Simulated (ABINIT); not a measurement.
Set up this calculation in ABINIT 10.8.3 (patched build), as the native input.

* Task: equation of state
* Functional: WC
* Potentials or basis: JTH PAW PBE v2.0
* Cutoff: 544 eV
* k mesh: 8 × 8 × 8
* Occupations: fermi-dirac, width 0.05 eV
* Spin: no spin polarisation
* Fine-grid cutoff: 1088.46 eV
* Exchange and correlation inside the PAW spheres: full angular mesh (pawxcdev 0, this build's default; the released program takes 1)

AlAs:

```
CELL_PARAMETERS angstrom
0.00000 2.83040 2.83040
2.83040 0.00000 2.83040
2.83040 2.83040 0.00000
ATOMIC_POSITIONS crystal
As 0.75000 0.75000 0.75000
Al 0.00000 0.00000 0.00000
```

One way to write it, as run:

run.abi

```
# Datasets: one volume each
ndtset 7
getwfk -1
scalecart1 3*0.9795861087
scalecart2 3*0.9864848297
scalecart3 3*0.9932883884
scalecart4 3*1.0000000000
scalecart5 3*1.0066227096
scalecart6 3*1.0131594038
scalecart7 3*1.0196128224

# Pseudopotentials
pp_dirpath "./"
pseudos "As.GGA_PBE-JTH.xml, Al.GGA_PBE-JTH.xml"

# Structure
acell 7.5641769609 7.5641769609 7.5641769609
rprim
     0.0000000000     0.7071067812     0.7071067812
     0.7071067812     0.0000000000     0.7071067812
     0.7071067812     0.7071067812     0.0000000000
ntypat 2
znucl 33 13
natom 2
typat 1 2
xred
     0.7500000000     0.7500000000     0.7500000000
     0.0000000000     0.0000000000     0.0000000000

# Plane-wave basis
ecut 20.0
pawecutdg 40.0

# k points
kptopt 1
ngkpt 8 8 8
nshiftk 1
shiftk 0.0 0.0 0.0

# Exchange and correlation
ixc 23

# Bands and occupations
nband 13
occopt 3
tsmear 0.05 eV

# SCF cycle
nstep 100
tolvrs 1.0e-9

# Output
iomode 3
prtwf 1
prtden 0
prteig 0
prtebands 0
enunit 2
```

Potentials or basis: JTH PAW PBE v2.0.

Run with:

```console
$ abinit run.abi > log 2>&1
```

It gave:

```
Equilibrium volume                      : 22.86 Å³/atom
Bulk modulus                            : 72 GPa
Pressure derivative of the bulk modulus : 4.3
```

Caveat: pressures at fixed basis lie under the slope of the energies; the PAW data sets were made with another functional, which shifts forces and pressure a little.

Wall time 86 s on 1 thread of Arm Neoverse V1, on a shared host, peak memory 0.15 GiB.
